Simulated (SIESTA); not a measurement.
The system is ZrB.

```xyz
2
Lattice="0.0000 2.3250 2.3250 2.3250 0.0000 2.3250 2.3250 2.3250 0.0000" Properties=species:S:1:pos:R:3 pbc="T T T"
Zr    0.0000    0.0000    0.0000
B     2.3250    2.3250    2.3250
```

```yaml
Program: SIESTA 5.4.2
Task: single point
Functional: PBEsol
Potentials_or_basis: PseudoDojo 0.4 standard (PBEsol files)
Basis: DZP (energy shift 0.003 Ry; two zetas on semicore shells)
Grid_cutoff: 800 Ry
Energy_shift: 0.003 Ry
k_mesh: 10 × 10 × 10
Occupations: fermi-dirac, width 0.05 eV
Spin: no spin polarisation
```

On this cell: pressure 30.4 GPa; largest force zero by symmetry; band gap on the k mesh none (metal or under the smearing width).

The same run follows on a disturbed copy (atoms moved at random, drawn with an rms of 0.05 Å):

```
CELL_PARAMETERS angstrom
0.00000 2.32500 2.32500
2.32500 0.00000 2.32500
2.32500 2.32500 0.00000
ATOMIC_POSITIONS crystal
Zr 0.99841 0.00989 0.00417
B 0.50243 0.49132 0.51522
```

Problem. What changes?

Solution. The energy (extrapolated to zero smearing) moves by +6.9 meV/atom; pressure 30.6 GPa; largest force 0.543 eV/Å; band gap on the k mesh none (metal or under the smearing width).

Forces on the atoms (eV/Å):
```
Zr  -0.183  0.367 -0.356
B    0.183 -0.368  0.355
```

Stress tensor (GPa, compression positive):
```
30.45  0.07 -0.07
 0.07 30.75  0.14
-0.07  0.14 30.73
```

Caveats: the basis of atomic orbitals isn't converged, which shifts pressures, moduli and gaps; the pressure on the cell as given is tens of GPa (some runs).

Timing: of two timed runs behind this (PBEsol single point; inputs of 2 atoms), the shorter took 88 s of wall time and the longer 1.7 min, on one thread of Arm Neoverse V1. Launch command: `siesta < ZrB.fdf > ZrB.out 2>&1`. The hosts were shared with other jobs, which can slow a run.
